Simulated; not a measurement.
# What a change of settings does to a run on SiOs

Structure from Materials Project entry mp-10015 (possibly hypothetical), not relaxed further. The listed cell was then made from it by scaling, straining or moving an atom.

First run: DFT, PBEsol, all-electron LAPW, scalar-relativistic.

Command: `dft run input.yaml --threads 1 --pin off --max-ram 2048MiB --backend cpu --events-out ev --progress --plain --runs-dir out` The run took 15 s on 1 thread of Arm Neoverse V1 (shared host), peak memory 0.37 GiB.

```yaml
crystal:
  lattice:
    - [2.962069349, 0.0, 0.0]
    - [0.0, 2.962069349, 0.0]
    - [0.0, 0.0, 2.962069349]
  atoms:
    - { symbol: Si, position: [0.5, 0.5, 0.5] }
    - { symbol: Os, position: [0.0, 0.0, 0.0] }
kpoints:
  mp_grid: { grid: [11, 11, 11] }
scf:
  occupations: { method: fermi_dirac, width: 0.03 }
hamiltonian:
  xc: pbesol
  pseudopotentials: { kind: all_electron, lapw: { basis_error: 0.0005 } }
output:
  forces: true
  stress: true
  eigenvalues: true
```

Result: converged; pressure -8.25 GPa; no gap on the k mesh; 8 SCF iterations.

Spin–orbit coupling is left out, though it moves levels of the heavy atoms by tenths of an eV or more.

The input is then changed:

```diff
@@ -10,8 +10,9 @@
   mp_grid: { grid: [11, 11, 11] }
 scf:
-  occupations: { method: fermi_dirac, width: 0.03 }
+  occupations: { method: tetrahedron_uncorrected }
 hamiltonian:
-  xc: pbesol
+  xc: revpbe
   pseudopotentials: { kind: all_electron, lapw: { basis_error: 0.0005 } }
+  hubbard: { sites: [{ species: Os, l: d, u_eff: 2.0 }], double_counting: fll }
 output:
   forces: true
```

(1) What does the second run give?

Answers

(1) It converged; pressure -0.50 GPa; no gap on the k mesh; 9 SCF iterations.
